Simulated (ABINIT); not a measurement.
# TiPd (Pm-3m) in ABINIT: further runs

One crystal, TiPd, is run at these levels: PBE; tasks: equation of state.

All numbers are computed with ABINIT 10.8.3 (patched build); they aren't measurements. Logs are shortened: lines on timing, memory, paths and dates and some standing lists are left out, and cuts for length are marked. The log counts tension as positive stress, the text compression.

### Step 1. The crystal as given

The structure is cubic, space group Pm-3m (No. 221). Conventional cell: a = 3.180 Å, b = 3.180 Å, c = 3.180 Å, α = 90.00°, β = 90.00°, γ = 90.00°. Pd (site symmetry m-3m) has 8 Ti at 2.75 Å as nearest neighbours. Ti (site symmetry m-3m) is surrounded by 8 Pd at 2.75 Å.

### Step 2. Equation of state, PBE

Input file run.abi:

```
# Datasets: one volume each
ndtset 7
getwfk -1
scalecart1 3*0.9795861087
scalecart2 3*0.9864848297
scalecart3 3*0.9932883884
scalecart4 3*1.0000000000
scalecart5 3*1.0066227096
scalecart6 3*1.0131594038
scalecart7 3*1.0196128224

# Pseudopotentials
pp_dirpath "./"
pseudos "Pd.upf, Ti.upf"

# Structure
acell 3*1.0
rprim
     6.0093290763     0.0000000000     0.0000000000
     0.0000000000     6.0093290763     0.0000000000
     0.0000000000     0.0000000000     6.0093290763
ntypat 2
znucl 46 22
natom 2
typat 1 2
xred
     0.0000000000     0.0000000000     0.0000000000
     0.5000000000     0.5000000000     0.5000000000

# Plane-wave basis
ecut 1142.878222 eV

# k points
kptopt 1
ngkpt 8 8 8
nshiftk 1
shiftk 0.0 0.0 0.0

# Exchange and correlation
ixc 11

# Bands and occupations
nband 19
occopt 3
tsmear 0.05 eV

# SCF cycle
nstep 100
tolvrs 1.0e-10

# Output
iomode 3
prtwf 1
prtden 0
prteig 0
prtebands 0
```

Potentials or basis: unnamed-code NC PBE.

On the command line:

```
$ abinit run.abi > log 2>&1
```

run.abo:

```text
[... set-up lines left out ...]
 ETOT  1  -193.16073669161    -1.932E+02 2.270E-01 7.546E+03
 ETOT  2  -191.78185923518     1.379E+00 7.323E-02 1.924E+04
 ETOT  3  -194.34449615526    -2.563E+00 7.781E-02 3.241E+03
 ETOT  4  -194.76365547682    -4.192E-01 1.627E-01 9.913E+02
 ETOT  5  -194.94882874558    -1.852E-01 4.885E-02 1.307E+01
 ETOT  6  -194.94872097848     1.078E-04 3.740E-02 1.754E+01
 ETOT  7  -194.95213454899    -3.414E-03 5.135E-03 5.039E-02
 ETOT  8  -194.95214609572    -1.155E-05 2.420E-03 1.917E-02
 ETOT  9  -194.95214426650     1.829E-06 2.132E-03 3.056E-02
 ETOT 10  -194.95215039418    -6.128E-06 1.958E-03 1.963E-05
 ETOT 11  -194.95215040660    -1.242E-08 1.634E-03 6.228E-07
 ETOT 12  -194.95215040731    -7.165E-10 1.474E-03 1.678E-07
 ETOT 13  -194.95215040741    -9.248E-11 8.770E-04 3.404E-08
 ETOT 14  -194.95215040742    -1.677E-11 8.707E-04 1.549E-08
 ETOT 15  -194.95215040743    -4.661E-12 4.635E-04 3.773E-10
 ETOT 16  -194.95215040744    -7.617E-12 4.490E-04 1.090E-10
 ETOT 17  -194.95215040742     1.347E-11 2.252E-04 6.150E-12

 At SCF step   17       vres2   =  6.15E-12 < tolvrs=  1.00E-10 =>converged.

 Cartesian components of stress tensor (hartree/bohr^3)
  sigma(1 1)= -3.47533684E-04  sigma(3 2)=  0.00000000E+00
  sigma(2 2)= -3.47533684E-04  sigma(3 1)=  0.00000000E+00
  sigma(3 3)= -3.47533684E-04  sigma(2 1)=  0.00000000E+00

--- !ResultsGS
iteration_state: {dtset: 1, }
comment   : Summary of ground state results
lattice_vectors:
- [  5.8866553,   0.0000000,   0.0000000, ]
- [  0.0000000,   5.8866553,   0.0000000, ]
- [  0.0000000,   0.0000000,   5.8866553, ]
lattice_lengths: [   5.88666,    5.88666,    5.88666, ]
lattice_angles: [ 90.000,  90.000,  90.000, ] # degrees, (23, 13, 12)
lattice_volume:   2.0398856E+02
convergence: {deltae:  1.347E-11, res2:  6.150E-12, residm:  2.252E-04, diffor: null, }
etotal    :  -1.94952150E+02
entropy   :   0.00000000E+00
fermie    :   4.78066034E-01
cartesian_stress_tensor: # hartree/bohr^3
- [ -3.47533684E-04,   0.00000000E+00,   0.00000000E+00, ]
- [  0.00000000E+00,  -3.47533684E-04,   0.00000000E+00, ]
[... 1009 lines left out ...]
--- !EnergyTerms
iteration_state     : {dtset: 7, }
comment             : Components of total free energy in Hartree
kinetic             :  6.90505831698678E+01
hartree             :  4.23585891084138E+01
xc                  : -2.98507375617874E+01
Ewald energy        : -1.36628033251053E+02
psp_core            :  5.15188815353128E+00
local_psp           : -1.46712032966353E+02
non_local_psp       :  1.67865577386861E+00
internal            : -1.94951087573512E+02
'-kT*entropy'       : -1.11311168227362E-03
total_energy        : -1.94952200685194E+02
total_energy_eV     : -5.30491963234882E+03
band_energy         : -1.84569492764654E+01
...

 Cartesian components of stress tensor (hartree/bohr^3)
  sigma(1 1)=  2.75621190E-04  sigma(3 2)=  0.00000000E+00
  sigma(2 2)=  2.75621190E-04  sigma(3 1)=  0.00000000E+00
  sigma(3 3)=  2.75621190E-04  sigma(2 1)=  0.00000000E+00

-Cartesian components of stress tensor (GPa)         [Pressure= -8.1091E+00 GPa]
- sigma(1 1)=  8.10905537E+00  sigma(3 2)=  0.00000000E+00
- sigma(2 2)=  8.10905537E+00  sigma(3 1)=  0.00000000E+00
- sigma(3 3)=  8.10905537E+00  sigma(2 1)=  0.00000000E+00

== END DATASET(S) ==============================================================
================================================================================

 -outvars: echo values of variables after computation  --------
            acell      1.0000000000E+00  1.0000000000E+00  1.0000000000E+00 Bohr
           etotal1    -1.9495215041E+02
           etotal2    -1.9495336353E+02
           etotal3    -1.9495402256E+02
           etotal4    -1.9495418616E+02
           etotal5    -1.9495390648E+02
           etotal6    -1.9495323053E+02
           etotal7    -1.9495220069E+02
            fcart1    -0.0000000000E+00 -0.0000000000E+00 -0.0000000000E+00
                      -0.0000000000E+00 -0.0000000000E+00 -0.0000000000E+00
            fcart2    -0.0000000000E+00 -0.0000000000E+00 -0.0000000000E+00
                      -0.0000000000E+00 -0.0000000000E+00 -0.0000000000E+00
            fcart3    -0.0000000000E+00 -0.0000000000E+00 -0.0000000000E+00
                      -0.0000000000E+00 -0.0000000000E+00 -0.0000000000E+00
            fcart4    -0.0000000000E+00 -0.0000000000E+00 -0.0000000000E+00
                      -0.0000000000E+00 -0.0000000000E+00 -0.0000000000E+00
            fcart5    -0.0000000000E+00 -0.0000000000E+00 -0.0000000000E+00
                      -0.0000000000E+00 -0.0000000000E+00 -0.0000000000E+00
            fcart6    -0.0000000000E+00 -0.0000000000E+00 -0.0000000000E+00
                      -0.0000000000E+00 -0.0000000000E+00 -0.0000000000E+00
            fcart7    -0.0000000000E+00 -0.0000000000E+00 -0.0000000000E+00
                      -0.0000000000E+00 -0.0000000000E+00 -0.0000000000E+00
            rprim1     5.8866552858E+00  0.0000000000E+00  0.0000000000E+00
                       0.0000000000E+00  5.8866552858E+00  0.0000000000E+00
                       0.0000000000E+00  0.0000000000E+00  5.8866552858E+00
            rprim2     5.9281119704E+00  0.0000000000E+00  0.0000000000E+00
                       0.0000000000E+00  5.9281119704E+00  0.0000000000E+00
                       0.0000000000E+00  0.0000000000E+00  5.9281119704E+00
            rprim3     5.9689967936E+00  0.0000000000E+00  0.0000000000E+00
                       0.0000000000E+00  5.9689967936E+00  0.0000000000E+00
                       0.0000000000E+00  0.0000000000E+00  5.9689967936E+00
            rprim4     6.0093290763E+00  0.0000000000E+00  0.0000000000E+00
                       0.0000000000E+00  6.0093290763E+00  0.0000000000E+00
                       0.0000000000E+00  0.0000000000E+00  6.0093290763E+00
            rprim5     6.0491271177E+00  0.0000000000E+00  0.0000000000E+00
                       0.0000000000E+00  6.0491271177E+00  0.0000000000E+00
                       0.0000000000E+00  0.0000000000E+00  6.0491271177E+00
            rprim6     6.0884082642E+00  0.0000000000E+00  0.0000000000E+00
                       0.0000000000E+00  6.0884082642E+00  0.0000000000E+00
                       0.0000000000E+00  0.0000000000E+00  6.0884082642E+00
            rprim7     6.1271889802E+00  0.0000000000E+00  0.0000000000E+00
                       0.0000000000E+00  6.1271889802E+00  0.0000000000E+00
                       0.0000000000E+00  0.0000000000E+00  6.1271889802E+00
           strten1    -3.4753368359E-04 -3.4753368359E-04 -3.4753368359E-04
                       0.0000000000E+00  0.0000000000E+00  0.0000000000E+00
           strten2    -2.1270825236E-04 -2.1270825236E-04 -2.1270825236E-04
                       0.0000000000E+00  0.0000000000E+00  0.0000000000E+00
           strten3    -9.2053008090E-05 -9.2053008090E-05 -9.2053008090E-05
                       0.0000000000E+00  0.0000000000E+00  0.0000000000E+00
           strten4     1.5872204671E-05  1.5872204671E-05  1.5872204671E-05
                       0.0000000000E+00  0.0000000000E+00  0.0000000000E+00
           strten5     1.1237812446E-04  1.1237812446E-04  1.1237812446E-04
                       0.0000000000E+00  0.0000000000E+00  0.0000000000E+00
           strten6     1.9861816348E-04  1.9861816348E-04  1.9861816348E-04
                       0.0000000000E+00  0.0000000000E+00  0.0000000000E+00
           strten7     2.7562118976E-04  2.7562118976E-04  2.7562118976E-04
                       0.0000000000E+00  0.0000000000E+00  0.0000000000E+00
           xangst1     0.0000000000E+00  0.0000000000E+00  0.0000000000E+00
                       1.5575419118E+00  1.5575419118E+00  1.5575419118E+00
           xangst2     0.0000000000E+00  0.0000000000E+00  0.0000000000E+00
                       1.5685108782E+00  1.5685108782E+00  1.5685108782E+00
           xangst3     0.0000000000E+00  0.0000000000E+00  0.0000000000E+00
                       1.5793285365E+00  1.5793285365E+00  1.5793285365E+00
           xangst4     0.0000000000E+00  0.0000000000E+00  0.0000000000E+00
                       1.5899999989E+00  1.5899999989E+00  1.5899999989E+00
           xangst5     0.0000000000E+00  0.0000000000E+00  0.0000000000E+00
                       1.6005301072E+00  1.6005301072E+00  1.6005301072E+00
           xangst6     0.0000000000E+00  0.0000000000E+00  0.0000000000E+00
                       1.6109234509E+00  1.6109234509E+00  1.6109234509E+00
           xangst7     0.0000000000E+00  0.0000000000E+00  0.0000000000E+00
                       1.6211843865E+00  1.6211843865E+00  1.6211843865E+00
             xred      0.0000000000E+00  0.0000000000E+00  0.0000000000E+00
                       5.0000000000E-01  5.0000000000E-01  5.0000000000E-01
 Calculation completed.
```

It took 6.5 min on 1 thread of Arm Neoverse V2, shared host; peak memory 0.13 GiB.

Results:

* Equilibrium volume: 16.03 Å³/atom
* Bulk modulus: 152 GPa
* Pressure derivative of the bulk modulus: 4.6

Energy against volume, from the lowest point:
| volume (Å³/atom) | energy (meV/atom) |
| --- | --- |
| 15.114 | 27.70 |
| 15.436 | 11.19 |
| 15.757 | 2.23 |
| 16.079 | 0.00 |
| 16.400 | 3.81 |
| 16.722 | 13.00 |
| 17.043 | 27.01 |

Caveat: pressures at fixed basis lie under the slope of the energies.

### Step 3. Equation of state, PBE

Edit run.abi of step 2 so:

```diff
@@ -13,3 +13,3 @@
 pp_dirpath "./"
-pseudos "Pd.upf, Ti.upf"
+pseudos "46_Pd_18_1.9_2.2_pbe_n_v1.0.psp8, 22_Ti_12_2.0_2.8_pbe_n_v1.0.psp8"
 
@@ -30,3 +30,3 @@
 # Plane-wave basis
-ecut 1142.878222 eV
+ecut 816.341587 eV
```

Potentials or basis: SPMS NC PBE v1.0.

On the command line:

```
$ abinit run.abi > log 2>&1
```

run.abo:

```text
.Version 10.8.3 of ABINIT
 DATASET    1 : space group Pm -3 m (#221); Bravais cP (primitive cubic)
================================================================================
 Values of the parameters that define the memory need for DATASET  1.
     intxc =       0    ionmov =       0      iscf =       7    lmnmax =       6
     lnmax =       6     mgfft =      30  mpssoang =       3    mqgrid =    3001
     natom =       2  nloc_mem =       1    nspden =       1   nspinor =       1
    nsppol =       1      nsym =      48    n1xccc =    2501    ntypat =       2
    occopt =       3   xclevel =       2
       mpw =        1619          nfft =       27000          nkpt =          35
================================================================================
================================================================================
[... 61 lines left out ...]
 DATASET    7 : space group Pm -3 m (#221); Bravais cP (primitive cubic)
================================================================================
 Values of the parameters that define the memory need for DATASET  7.
[... 1258 lines left out ...]
            fcart5    -0.0000000000E+00 -0.0000000000E+00 -0.0000000000E+00
                      -0.0000000000E+00 -0.0000000000E+00 -0.0000000000E+00
[... 38 lines left out ...]
                       0.0000000000E+00  0.0000000000E+00  0.0000000000E+00
           xangst1     0.0000000000E+00  0.0000000000E+00  0.0000000000E+00
                       1.5575419118E+00  1.5575419118E+00  1.5575419118E+00
           xangst2     0.0000000000E+00  0.0000000000E+00  0.0000000000E+00
                       1.5685108782E+00  1.5685108782E+00  1.5685108782E+00
           xangst3     0.0000000000E+00  0.0000000000E+00  0.0000000000E+00
                       1.5793285365E+00  1.5793285365E+00  1.5793285365E+00
           xangst4     0.0000000000E+00  0.0000000000E+00  0.0000000000E+00
                       1.5899999989E+00  1.5899999989E+00  1.5899999989E+00
           xangst5     0.0000000000E+00  0.0000000000E+00  0.0000000000E+00
                       1.6005301072E+00  1.6005301072E+00  1.6005301072E+00
           xangst6     0.0000000000E+00  0.0000000000E+00  0.0000000000E+00
                       1.6109234509E+00  1.6109234509E+00  1.6109234509E+00
           xangst7     0.0000000000E+00  0.0000000000E+00  0.0000000000E+00
                       1.6211843865E+00  1.6211843865E+00  1.6211843865E+00
             xred      0.0000000000E+00  0.0000000000E+00  0.0000000000E+00
                       5.0000000000E-01  5.0000000000E-01  5.0000000000E-01
 Calculation completed.
```

It took 3.3 min on 1 thread of Arm Neoverse V2, shared host; peak memory 0.11 GiB.

Results:

| Quantity | Value |
| --- | --- |
| Equilibrium volume | 16.06 Å³/atom |
| Bulk modulus | 153 GPa |
| Pressure derivative of the bulk modulus | 4.6 |

Energy against volume, from the lowest point:
```
volume (Å³/atom)  energy (meV/atom)
          15.114              29.52
          15.436              12.30
          15.757               2.73
          16.079               0.00
          16.400               3.39
          16.722              12.21
          17.043              25.95
```

Caveat: pressures at fixed basis lie under the slope of the energies.

### Step 4. Equation of state, PBE

Edit run.abi of step 3 so:

```diff
@@ -13,3 +13,3 @@
 pp_dirpath "./"
-pseudos "46_Pd_18_1.9_2.2_pbe_n_v1.0.psp8, 22_Ti_12_2.0_2.8_pbe_n_v1.0.psp8"
+pseudos "Pd.GGA_PBE-JTH.xml, Ti.GGA_PBE-JTH.xml"
 
@@ -30,3 +30,5 @@
 # Plane-wave basis
-ecut 816.341587 eV
+ecut 598.650497 eV
+pawecutdg 44.0
+pawxcdev 0
 
@@ -48,3 +50,3 @@
 nstep 100
-tolvrs 1.0e-10
+tolvrs 1.0e-9
```

Potentials or basis: JTH PAW PBE v2.0.

On the command line:

```
$ abinit run.abi > log 2>&1
```

Run time: 4.5 min. Hardware: 1 thread of Arm Neoverse V2, shared host; peak memory 0.16 GiB.

Results (log left out):

```
Equilibrium volume                      : 16.06 Å³/atom
Bulk modulus                            : 150 GPa
Pressure derivative of the bulk modulus : 4.3 (rough: it moves with the points fitted)
```

Energy against volume, from the lowest point:
```tsv
volume (Å³/atom)	energy (meV/atom)
15.114	28.87
15.436	11.96
15.757	2.61
16.079	0.00
16.400	3.16
16.722	11.87
17.043	25.47
```

Caveat: pressures at fixed basis lie under the slope of the energies.

### Step 5. Summary

| potentials or basis | cutoff (eV) | fine-grid cutoff | V0 of scaled cells (Å³/atom) | B0 (GPa) |
| --- | --- | --- | --- | --- |
| unnamed-code NC PBE | 1143 | - | 16.03 | 152 |
| SPMS NC PBE v1.0 | 816 | - | 16.06 | 153 |
| JTH PAW PBE v2.0 | 599 | 1197.3 eV | 16.06 | 150 |

Alike in all rows: task equation of state; level PBE; no spin polarisation; cell as given; k mesh 8 × 8 × 8; smearing fermi-dirac 0.05 eV.

Caveats: pressures at fixed basis lie under the slope of the energies.

Total energies depend on the potentials used, so only differences within one code and one set of settings carry meaning.
